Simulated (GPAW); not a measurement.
The system is TaRu.

```
Ta Ru
1.0
     3.18700    0.00000    0.00000
     0.00000    3.18700    0.00000
     0.00000    0.00000    3.18700
Ta Ru
1 1
Direct
  0.50000 0.50000 0.50000
  0.00000 0.00000 0.00000
```

```yaml
Program: GPAW 26.7.0
Task: relaxation of cell and atoms
Functional: PBE
Potentials_or_basis: GPAW PAW data sets (gpaw-data 1.2.1)
Cutoff: 600 eV
Basis: pw
k_mesh: 7 × 7 × 7
Occupations: fermi-dirac, width 0.05 eV
Spin: no spin polarisation
```

At the start: pressure -3.5 GPa; volume 16.19 Å³/atom.

Task: Where does the relaxation end?

Result: Over 3 steps the energy falls by 2.5 meV/atom and the volume is 15.95 Å³/atom (-1.5 %); space group Pm-3m (No. 221, to 0.05 Å).

Step by step:
| step | energy change (eV) | largest force (eV/Å) | pressure (GPa) | volume (Å³) |
| --- | --- | --- | --- | --- |
| 1 | 0.0000 | 0.0000 | -3.54 | 32.37 |
| 2 | -0.0039 | 0.0000 | -1.70 | 32.12 |
| 3 | -0.0051 | 0.0000 | 0.03 | 31.90 |

Final structure:
```
Ta Ru
1.0
     3.17152    0.00000    0.00000
     0.00000    3.17152    0.00000
     0.00000    0.00000    3.17152
Ta Ru
1 1
Cartesian
  1.5858 1.5858 1.5858
  0.0000 0.0000 0.0000
```

Caveat: the real-space grid changes only in steps as the cell moves.

Run time: the PBE cell relaxation behind this (2 atoms in its input) took 33 s on one thread of Arm Neoverse V1. The host was shared with other jobs, which can slow a run.
